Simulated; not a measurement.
Starting structure of a cell relaxation (symmetry kept):

Space group P4/nmm:1 (No. 129). a = 4.237 Å, b = 4.237 Å, c = 8.800 Å, α = 90.00°, β = 90.00°, γ = 90.00°
| atom | site | symmetry | x | y | z |
| --- | --- | --- | --- | --- | --- |
| Pb | 2c | 4mm | 0.5000 | 0.0000 | 0.1639 |
| I | 2c | 4mm | 0.5000 | 0.0000 | 0.6630 |
| F | 2a | -4m2 | 0.0000 | 0.0000 | 0.0000 |

The calculation used DFT PBE+D3(BJ), scalar-relativistic, plane waves, PAW.

Cutoff 420 eV; k points 6×6×4 on the computed 6-atom cell (Γ-centred); Gaussian smearing, width 0.02 eV; no spin polarisation.

Q: What does it relax to?

A: The volume goes up by 0.10 Å³/atom to 26.44 Å³/atom, and the energy falls by 0.9 meV/atom. Final structure:
```
CELL_PARAMETERS angstrom
4.21843 0.00000 0.00000
0.00000 4.21843 0.00000
0.00000 0.00000 8.91385
ATOMIC_POSITIONS crystal
Pb 0.50000 0.00000 0.16478
Pb 0.00000 0.50000 0.83522
I 0.50000 0.00000 0.66035
I 0.00000 0.50000 0.33965
F 0.00000 0.00000 0.00000
F 0.50000 0.50000 0.00000
```

Spin–orbit coupling is left out, which can shift energies with elements as heavy as these. An atom lies near a switch of its D3 coefficient C6 between reference coordination numbers, so the dispersion energy changes steeply there and can make or shift the minimum.

Run time: a run of the PBE+D3(BJ) cell relaxation behind this (6 atoms in its input) took 76 s on one thread of Arm Neoverse V2, with a peak memory of 0.51 GiB. The command was `dft run input.yaml --threads 1 --pin off --max-ram 2560MiB --backend cpu --events-out ev --progress --plain --runs-dir out`. The host was shared, so the time is rough. The program was a development build.
